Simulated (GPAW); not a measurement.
Runs of GPAW 26.7.0 on V. The structure is hexagonal, space group P6_3/mmc (No. 194). The conventional cell has a = 2.604 Å, b = 2.604 Å, c = 4.723 Å, α = 90.00°, β = 90.00°, γ = 120.00°. Around V (site symmetry -6m2) lie 12 V at 2.60 to 2.80 Å. This isn't the form of V at room conditions, which is bcc.

```tsv
task	level	potentials or basis	U	k mesh	cutoff (eV)	maxiter	band path	band points	convergence	gap on the mesh (eV)	pressure (GPa)	moment (μB)
band structure	PBEsol+U	PAW data sets generated in the run's folder for this functional, pw	V d U = 1 eV	9 × 9 × 4	600	150	GMKGALHA,LM,KH	80	-	-	-3.9	0.00
band structure	LDA	the program's PAW data sets (release 1.2.1) made for this functional, pw	-	8 × 8 × 4	600	150	GMKGALHA,LM,KH	80	-	-	-11.8	0.00
single point	LDA	the program's PAW data sets (release 1.2.1) made for this functional, pw	-	9 × 9 × 5	450	120	-	-	default	none	-12.5	0.00
band structure	PBEsol+U	PAW data sets generated in the run's folder for this functional, pw	V d U = 3 eV	9 × 9 × 4	600	150	GMKGALHA,LM,KH	80	-	-	7.5	(b)
band structure	PBEsol+U	PAW data sets generated in the run's folder for this functional, pw	V d U = 6 eV	9 × 9 × 4	600	150	GMKGALHA,LM,KH	80	-	-	44.5	5.98
single point	PBEsol	PAW data sets generated in the run's folder for this functional, pw	-	12 × 12 × 6	600	150	-	-	-	none	-5.9	0.00
band structure	PBEsol	PAW data sets generated in the run's folder for this functional, pw	-	9 × 9 × 4	600	150	GMKGALHA,LM,KH	80	-	-	(a)	0.00
band structure	PBEsol	PAW data sets generated in the run's folder for this functional, pw	-	8 × 8 × 4	600	150	GMKGALHA,LM,KH	80	-	-	-5.5	0.00
```

Alike in all rows: spin collinear, ferromagnetic start; cell as given; smearing fermi-dirac 0.05 eV.

**Question.** Estimate the missing entries.

**Answer.** (a) -5.8; (b) 2.21.

Caveats: the U is typed as a test and isn't derived for this compound (some runs); the cutoff is short for stress and forces, so pressures can be off by a GPa or more (some runs); the pressure on the cell as given is tens of GPa (some runs).

A k mesh can miss the band edges.

A gap of «none» marks a metal or a gap under the smearing width.

Not every run made on this cell is shown here.

Wall time of the runs with 2 atoms in the input: LDA single point, 39 s; LDA band structure, 76 s; PBEsol band structure (2 runs), 82 to 92 s each; PBEsol single point, 95 s; PBEsol+U band structure (3 runs), 96 s to 7.8 min each. They ran on one thread of Arm Neoverse V1 or Arm Neoverse V2. Each time covers all that its run computed. The hosts were shared with other jobs.
